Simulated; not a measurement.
Computed with an electronic-structure code, DFT PBE, scalar-relativistic, plane waves, PAW. Settings: cutoff 420 eV, Γ-centred meshes spaced at most about 0.3 Å⁻¹, and about 0.25 Å⁻¹ or finer for metals (2π included), Gaussian smearing. No spin polarisation.

These are static total energies at zero pressure.

Two forms of LuH3 were relaxed alike.

1.

Space group Pm-3m (No. 221). a = 3.220 Å, b = 3.220 Å, c = 3.220 Å, α = 90.00°, β = 90.00°, γ = 90.00°
| atom | site | symmetry | x | y | z |
| --- | --- | --- | --- | --- | --- |
| Lu | 1a | m-3m | 0.0000 | 0.0000 | 0.0000 |
| H | 3c | 4/mm.m | 0.0000 | 0.5000 | 0.5000 |

2.

Space group Pm-3m (No. 221). a = 4.123 Å, b = 4.123 Å, c = 4.123 Å, α = 90.00°, β = 90.00°, γ = 90.00°
| atom | site | symmetry | x | y | z |
| --- | --- | --- | --- | --- | --- |
| Lu | 1a | m-3m | 0.0000 | 0.0000 | 0.0000 |
| H | 3d | 4/mm.m | 0.5000 | 0.0000 | 0.0000 |

Question: Which would you expect to be lower, and how large is the difference?

Answer: Cell 1 is lower, by 153 meV/atom. Cell 1 has the Cu3Au (L1_2) type, space group Pm-3m (No. 221), 8.3 Å³/atom and no gap on its mesh; cell 2 has the ReO3 type, space group Pm-3m (No. 221), 17.5 Å³/atom and a gap of 2.69 eV. Counting H atoms around Lu (those within 1.25 times the shortest such distance or 1.15 times the sum of covalent radii), cell 1 has Lu 12 and cell 2 has Lu 6. The denser one is the lower, and pressure would at first widen the difference. Both come from invented guesses. The lowest form computed isn't among them: it has space group P-3c1 (No. 165), 8.7 Å³/atom, is reached from a Materials Project cell and lies 214 meV/atom below the best shown.

Kohn–Sham gaps at this level usually fall short of measured ones. The zero gap of Pm-3m at 8.3 Å³/atom may come from the functional, which often closes small gaps. With hydrogen, zero-point motion can shift such differences by 10 meV/atom or more. Cells relaxed within their symmetry can be saddle points. Some types were kept out of the candidates beforehand, so the set may lack a known form.
